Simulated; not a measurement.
**Carriers in AlP (F-43m)**

```
Al P
1.0
     0.00000    2.73922    2.73922
     2.73922    0.00000    2.73922
     2.73922    2.73922    0.00000
Al P
1 1
Direct
  0.00000 0.00000 0.00000
  0.75000 0.75000 0.75000
```

Level of theory, where no other is named: r²SCAN, all-electron LAPW, scalar-relativistic. k mesh 8×8×8, fixed occupations, basis error target 1 meV/atom. The cell was relaxed by PAW under this functional.

Extrema are searched on a 12×12×12 mesh and refined by Newton steps; masses come from band slopes 0.005 Å⁻¹ away, 1/m* = (1/ħ²) d²E/dk², negative for holes (the finite step makes the lightest masses up to about 3 % heavy). k is in units of the reciprocal vectors.

Q: Where are the band edges, and is the gap direct?

A: The valence maximum lies at Gamma (0.000, 0.000, 0.000) and the conduction minimum at X (0.000, -0.500, -0.500), so the generalised Kohn-Sham gap of 1.925 eV is indirect; the least direct gap on the mesh is 3.904 eV.

Q: What are the electron masses at the edge?

A: The principal masses are 0.248, 0.248, 0.759 mₑ. One valley has a density-of-states mass (m₁m₂m₃)^(1/3) = 0.36; 3 valleys give N^(2/3) times that, 0.749; the direction-averaged conductivity mass 3/Σ(1/mᵢ) is 0.32 mₑ.

Q: Several bands lie at or near the hole edge, or its surface isn't an ellipsoid. What are the masses by direction?

A: 

```tsv
direction	branch from the edge	its level at the point (eV from the edge)	m*/mₑ
100	1	0.000	-0.541
100	2	0.000	-0.541
100	3	0.000	-0.215
110	1	0.000	-6.15
110	2	0.000	-0.541
110	3	0.000	-0.158
111	1	0.000	-1.38
111	2	0.000	-1.38
111	3	0.000	-0.145
11-2	1	0.000	-1.63
11-2	2	0.000	-0.777
11-2	3	0.000	-0.155
```

Q: Along the Cartesian direction 11-2 the conduction slope is 0.1363 eV·Å one step out. What is it four steps out, and what does that say?

A: 0.5419 eV·Å, 3.975 times the first; a parabola would give 4, so the band is nearly parabolic here.

Q: What electronic dielectric constant and refractive index follow from the same bands (independent particles)?

A: ε∞ = (7.66, 7.66, 7.66), so n ≈ √ε∞ = 2.77 (mean over directions) well under the gap and the normal reflectivity is ((n − 1)/(n + 1))² = 0.220. With the conductivity mass, a hydrogenic donor screened by ε∞ alone would bind by 13.6 eV × m*/ε∞² = 74 meV; static screening by the ions makes it shallower. Local fields, left out here, lower ε∞ by several per cent.

Q: What gap does PAW give in the same cell?

A: 1.927 eV, 2 meV from the LAPW value.

Q: Cells strained by ±0.5 % (all lengths, zz alone, equal engineering shears γ in yz, zx, xy; ions relaxed) give deformation potentials. How do the edge levels move, in eV per unit strain against the centre of the top valence set?

A: 

```
point                 k        side  bands  level (eV)  d/dlnV  d/dε_zz    d/dγ  split/ε_zz  split/γ
Gamma    0.00 0.00 0.00     valence      3       0.000    0.00     0.00   0.00*        5.02    12.67
Gamma    0.00 0.00 0.00  conduction      1       3.904   -9.15    -9.15  -0.08*           –        –
    X  0.00 -0.50 -0.50     valence      2      -2.167    2.09    -0.33   0.00*        0.13    12.35
    X  0.00 -0.50 -0.50  conduction      1       1.925    1.79    -0.05   0.00*           –        –
    X  -0.50 -0.50 0.00     valence      2      -2.167    2.09     6.93   0.00*        0.00    12.35
    X  -0.50 -0.50 0.00  conduction      1       1.925    1.79     5.47   0.00*           –        –
    L    0.00 0.50 0.00     valence      2      -0.790    0.60     0.60   -2.49        8.51     6.37
    L    0.00 0.50 0.00  conduction      1       3.281   -4.03    -4.03   -4.49           –        –
    L    0.50 0.50 0.50     valence      2      -0.790    0.60     0.60    7.48        8.51     0.00
    L    0.50 0.50 0.50  conduction      1       3.281   -4.03    -4.03   13.47           –        –
```

For the triplet at Γ the single level moves against the pair by 3bε_zz and by 3√3 d (γ/2), so b = -1.67 eV and d = -4.88 eV.

Sets with another level within 0.15 eV are left out, since it mixes in under strain; the reference set stays in any case. Entries marked * vanish by symmetry to first order; what they show is the residue of the finite step. These cells use a basis error target of 0.5 meV/atom.

Known limits: semilocal gaps are low, and what follows the gap (onsets, screening, light masses) shifts with it; without spin-orbit coupling, bands that meet at the valence top are not the light and heavy holes of experiment; the frozen-core PAW files of the compared runs were fitted under PBE, their cores solved anew for this functional.

Time and hardware: 12 timed runs behind this (inputs of 2 atoms) took 2.8 to 33 s of wall time each (median 9.2 s), on one thread of Intel Xeon 6975P-C (Granite Rapids). Among them: r2SCAN band structure, 14 s. Launch command: `dft run input.yaml --threads 1 --pin off --max-ram 3072MiB --backend cpu --events-out ev --progress --plain --runs-dir out`. The hosts were shared with other jobs. The program was a development build.
